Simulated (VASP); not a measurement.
A run of VASP 6.6.1 is set up as follows.

File POSCAR:

```
YN
1.0
    0.0000000000      2.6479930000      2.6479930000
    2.6479930000      0.0000000000      2.6479930000
    2.6479930000      2.6479930000      0.0000000000
Y N
1 1
Direct
    0.0000000000      0.0000000000      0.0000000000
    0.2500000000      0.2500000000      0.2500000000
```

Contents of INCAR.step1:

```
PREC = Accurate
ENCUT = 450
EDIFF = 1E-8
ISMEAR = 0
SIGMA = 0.01
LREAL = F
LASPH = T
NELM = 80
ALGO = Fast
LWAVE = T
LCHARG = F
GGA = PE
```

Contents of INCAR.step2:

```
PREC = Accurate
ENCUT = 450
EDIFF = 1E-8
ISMEAR = 0
SIGMA = 0.01
LREAL = F
LASPH = T
NELM = 1
ALGO = Exact
LWAVE = T
LCHARG = F
GGA = PE
NBANDS = 38
LOPTICS = T
ISTART = 1
```

INCAR.step3

```
PREC = Accurate
ENCUT = 450
EDIFF = 1E-8
ISMEAR = 0
SIGMA = 0.01
LREAL = F
LASPH = T
ALGO = EVGW0
LWAVE = F
LCHARG = F
GGA = PE
NELMGW = 1
NBANDS = 38
ENCUTGW = 180
NOMEGA = 50
PRECFOCK = Fast
ISTART = 1
NBANDSGW = 16
```

The input KPOINTS:

```
regular mesh
0
Gamma
  4 4 4
```

Potentials or basis: VASP PAW PBE potentials, release 64 (Y_sv_GW, N_GW).

Launch:

```bash
$ cat potpaw_PBE.64/Y_sv_GW/POTCAR potpaw_PBE.64/N_GW/POTCAR > POTCAR
$ cp INCAR.step1 INCAR
$ mpirun -np 1 vasp_std > vasp.out
$ cp INCAR.step2 INCAR
$ mpirun -np 1 vasp_std > vasp.out
$ cp INCAR.step3 INCAR
$ mpirun -np 1 vasp_std > vasp.out
```

(1) Predict the quasiparticle gap.

(2) What does it give for the least direct quasiparticle gap?

(3) Predict the band gap on the k mesh, mean-field level.

Answers

(1) 2.37 eV.

(2) 2.71 eV.

(3) 2.04 eV, indirect (least direct gap 2.21 eV).

Caveat: the k mesh is coarse (spacing up to 0.51 Å⁻¹), so the values aren't converged; bands, screening cutoff and mesh are small and nothing is extrapolated, so the quasiparticle values aren't converged.

Cost: the VASP run behind this (2 atoms in its input) needed 41 s of wall time on one MPI rank of Intel Xeon 6975P-C (Granite Rapids). The host was shared, so the time is rough.
